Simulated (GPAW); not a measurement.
Crystal: FePtO2.

```xyz
4
Lattice="2.5953 -1.4960 0.0000 2.5953 1.4960 0.0000 -1.7388 0.0000 6.1716" Properties=species:S:1:pos:R:3 pbc="T T T"
Pt    0.0000    0.0000    0.0000
Fe    1.7259    0.0000    3.0858
O     3.4486    0.0000    4.1411
O     0.0031    0.0000    2.0305
```

The cell comes from a database or a generator and needn't be the stable form of this composition.

Base run:

- Program: GPAW 26.7.0
- Functional: PBEsol
- Potentials or basis: PAW data sets generated in the run's folder for this functional
- Cutoff: 800 eV
- Basis: pw
- k mesh: 7 × 7 × 3
- Occupations: fermi-dirac, width 0.05 eV
- Spin: collinear spin, ferromagnetic start
- Starting moments: [0.0, 3.0, 0.0, 0.0] μB

Its results: pressure -13.7 GPa; net moment 3.43 μB per cell; site moments Pt -0.17; Fe +3.24; O +0.09 μB; largest force 0.629 eV/Å.

Task: The run is repeated on the same cell with these changes: functional from PBEsol to LDA; potentials or basis from PAW data sets generated in the run's folder for this functional to the program's PAW data sets (release 1.2.1) made for this functional. What comes out?

Result: Pressure -24.0 GPa; net moment 2.90 μB per cell; site moments Pt -0.13; Fe +2.79; O +0.06 μB; largest force 0.273 eV/Å.

Caveats: a cell with one magnetic atom can't hold antiferromagnetic order, which such compounds often take.

Not every run made on this cell is shown here.

Wall times with 4 atoms in the input: LDA band structure, 4.8 min; PBEsol band structure, 5.5 min. They ran on one thread of Arm Neoverse V2. The times give a sense of scale, and aren't a controlled comparison. The hosts were shared with other jobs, which can slow a run.
